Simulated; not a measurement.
# ScCuO$_{2}$: reading a single point

```
Cu Sc O
1.0
     3.26867    0.00000   11.55860
    -1.63434    2.83076    0.00000
     3.26867    0.00000  -11.55860
Cu Sc O
4 4 8
Direct
  0.29165 0.66670 0.04165
  0.79165 0.66670 0.54165
  0.20830 0.33330 0.45830
  0.70830 0.33330 0.95830
  0.00000 0.00000 0.00000
  0.50000 0.00000 0.50000
  0.25000 0.00000 0.75000
  0.75000 0.00000 0.25000
  0.21149 0.66670 0.12180
  0.71149 0.66670 0.62181
  0.12815 0.33330 0.53846
  0.62814 0.33330 0.03846
  0.37180 0.66670 0.96149
  0.87181 0.66670 0.46149
  0.28851 0.33340 0.37820
  0.78851 0.33340 0.87819
```

Level: PBE, no spin polarisation; 420 eV; 6×6×6 Γ-centred mesh; fermi-dirac occupations (width 0.1 eV); the program, fixed geometry.

What does the stress say?

The pressure is -3.7 GPa (compression positive), so with the atoms held at these fractions the cell would first shrink. The principal stresses -4.8, -3.2, -3.2 GPa differ, so its shape would change too.

Is there a gap, and of what kind?

The gap is 2.33 eV, direct at the points sampled. A semilocal functional usually gives too small a gap.

Which orbitals make up the band edges?

Within 0.7 eV of the edges, the states project mainly on Cu d (77 %) and O p (16 %) below the gap and on Sc d (52 %) and Cu s (15 %) above it.

How is the charge shared?

Bader charges in e: Sc +2.04, Cu +0.55, O -1.29. In the mean Sc gives up most and O takes most.

Where is the largest force?

The largest is on O10 (and as large on other atoms): 0.15 eV/Å, components (0.00, 0.00, -0.15). It makes 180° with the line to a nearest neighbour, Cu2 at 1.85 Å, pointing away from it.

Origin: a database entry at a rescaled volume.

Cost: the run behind this (16 atoms in its input) took 4.8 min on one thread (processor not recorded). The program was a development build.
